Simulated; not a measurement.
The cell of SnClF is invented: random cell by space group and Wyckoff sites (P3m1, No. 156). Its size is a rough estimate.

```cif
data_structure
_symmetry_space_group_name_H-M 'P 1'
_symmetry_Int_Tables_number 1
_cell_length_a 3.4046
_cell_length_b 3.4046
_cell_length_c 7.4090
_cell_angle_alpha 90.000
_cell_angle_beta 90.000
_cell_angle_gamma 120.000
_cell_volume 74.37
loop_
_atom_site_label
_atom_site_type_symbol
_atom_site_fract_x
_atom_site_fract_y
_atom_site_fract_z
_atom_site_occupancy
Sn1 Sn 0.33333 0.66667 0.07713 1
Cl1 Cl 0.66667 0.33333 0.49305 1
F1 F 0.33333 0.66667 0.40109 1
```

Method: DFT PBE, scalar-relativistic, plane waves, PAW. Cutoff 420 eV, Gaussian smearing, Γ-centred meshes. Cell and atoms relax first on a coarse mesh and then on a converged one. In between, the cell is made exact in the group found at 0.06 Å. The steps can't lower the symmetry of their start. No spin polarisation.

A guess keeps its type if space group and coordination stay and the shape of the cell changes little (axis ratios within about 15 %, angles within 6°); the volume may change.

Q: Does this structure survive the relaxation?

A: It doesn't keep its type. The symmetry stays P3m1 (No. 156). The volume per atom grows by 35.8 %, from 24.8 to 33.7 Å³. The shortest distance goes from 2.08 Å (Cl–F) to 2.07 Å (Sn–F). The ratio c/a of the conventional cell changes by a factor of 0.43. Counting neighbours within 15 % of an atom's shortest distance, the start has Cl 3, F 3, Sn 1 and the end Cl 3, F 1, Sn 1. In detail, at the end Sn is surrounded by 1 F at 2.07 Å, 1 F at 2.60 Å and 3 Cl at 2.88 Å; around Cl lie 3 Sn at 2.88 Å; F is surrounded by 1 Sn at 2.07 Å and 1 Sn at 2.60 Å.

```
Sn Cl F
1.0
     4.99231    0.00000    0.00000
    -2.49616    4.32347    0.00000
     0.00000    0.00000    4.67779
Sn Cl F
1 1 1
Direct
  0.33333 0.66667 0.83966
  0.66667 0.33333 0.84876
  0.33333 0.66667 0.28284
```

Formation energies are uncorrected and refer to the elements' standard structures at the same level (Cl₂, F₂ as molecules). The references include grey tin.

Q: At what energy does it end?

A: −1.527 eV/atom.

The last run used a 6×6×6 mesh for its 3-atom cell and Gaussian smearing of 0.02 eV. No dispersion correction is applied, so the spacing and binding between layers, chains or molecules are poorly described. A structure relaxed within its symmetry needn't be a true minimum. Another cell of SnClF relaxed alike, in Pnma (a cell as deposited in COD), lies 146 meV/atom lower, so this cell isn't the stable form at this level.

Wall time of the runs, where recorded: PBE single point (3 atoms), 4.1 s; PBE cell relaxation (3 runs, 3 to 12 atoms), 57 s to 5.5 min each. They ran on one thread of Arm Neoverse V1. Launch command: `dft run input.yaml --threads 1 --pin off --max-ram 2560MiB --backend cpu --events-out ev --progress --plain --runs-dir out`. Each time covers all that its run computed. The hosts were shared, and the program was a development build.
